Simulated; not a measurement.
Set up this calculation, as the native input.

| Quantity | Value |
| --- | --- |
| Task | projected density of states |
| Functional | PBEsol |
| Potentials or basis | built-in PAW |
| Cutoff | 420 eV (not typed: the program's choice for these potentials) |
| k mesh | 9 × 9 × 6 |
| Occupations | fermi-dirac, width 0.05 eV |
| Spin | no spin polarisation |

P2W:

```xyz
6
Lattice="1.5824 -5.5800 0.0000 1.5824 5.5800 0.0000 0.0000 0.0000 4.9732" Properties=species:S:1:pos:R:3 pbc="T T T"
W     1.5824    4.5405    2.4866
W     1.5824   -4.5405    0.0000
P     1.5824    2.2543    1.4935
P     1.5824   -2.2543    3.9801
P     1.5824    0.7823    3.0670
P     1.5824   -0.7823    0.5804
```

The input as run:

input.yaml

```yaml
crystal:
  lattice:
    - [1.58245, -5.57995, 0.0]
    - [1.58245, 5.57995, 0.0]
    - [0.0, 0.0, 4.9732]
  atoms:
    - { symbol: W, position: [0.09314, 0.90686, 0.5] }
    - { symbol: W, position: [0.90686, 0.09314, 0.0] }
    - { symbol: P, position: [0.298, 0.702, 0.3003] }
    - { symbol: P, position: [0.702, 0.298, 0.8003] }
    - { symbol: P, position: [0.4299, 0.5701, 0.6167] }
    - { symbol: P, position: [0.5701, 0.4299, 0.1167] }
hamiltonian:
  xc: pbesol
  pseudopotentials: { kind: paw }
kpoints:
  mp_grid: { grid: [9, 9, 6] }
scf:
  occupations: { method: fermi_dirac, width: 0.05 }
  n_extra_bands: 15
output:
  forces: true
  stress: true
  eigenvalues: true
  dos: { projected: true, de: 0.05, nscf_kmesh: { grid: [14, 14, 9] } }
  write_density: true
  write_potential: true
  elf: true
  volumetric_format: npy
```

Potentials or basis: built-in PAW.

Command:

```sh
$ dft run input.yaml --threads 2 --pin off --max-ram 5632MiB --backend cpu --events-out ev --progress --plain --runs-dir out
```

Results of the run:

- Pressure: -2.1 GPa
- Largest force: 0.193 eV/Å
- Band gap on the k mesh: none (metal or under the smearing width)
- Density of states at the Fermi level: 1.16 states/eV per cell

Caveat: the PAW data sets come from PBE, with cores solved anew for the run's functional, which leaves a small shift of forces and pressure; the density of states is complete only up to the lowest level of the last band computed.

Run time: 60 s on 2 threads of Arm Neoverse V2 (shared host), peak memory 0.79 GiB.
